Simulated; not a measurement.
A plane-wave DFT run (scalar-relativistic PAW potentials unless the input names others): input and command.

```yaml
crystal:
  lattice:
    - [0.0, 2.700971138, 2.700971138]
    - [2.700971138, 0.0, 2.700971138]
    - [2.700971138, 2.700971138, 0.0]
  atoms:
    - { symbol: Si, position: [0.75, 0.75, 0.75] }
    - { symbol: Si, position: [0.5, 0.5, 0.5] }
basis:
  ecutwfc: 420
kpoints:
  mp_grid: { grid: [8, 8, 8] }
hamiltonian:
  xc: lda
  hubbard: { sites: [{ species: Si, l: f, u_eff: 30.0 }] }
scf:
  occupations: { method: gaussian, width: 0.02 }
  max_iter: 100
output:
  forces: true
  eigenvalues: true
  stress: true
```

```bash
dft run input.yaml --threads 4 --pin off --max-ram 8192MiB --backend cpu --events-out ev --progress --plain --runs-dir out
```

What is wrong with this input?

The program refuses it, because of a U on a shell that isn't there (hamiltonian.hubbard: not typed → {"sites": [{"species": "Si", "l": "f", "u_eff": 30.0}]}). Without that key it is accepted.

Abridged log:
```
Error: inconsistent input (hamiltonian.hubbard.sites[].l, hamiltonian.hubbard.sites[].shell): the file of Si doesn't list 4f, and it can't be added: PBE doesn't bind the shell 4f of the free atom, whose level lies at +1.08 eV. Type an atom or ion with it (hamiltonian.pseudopotentials.projection_atoms), take another file or name another shell
```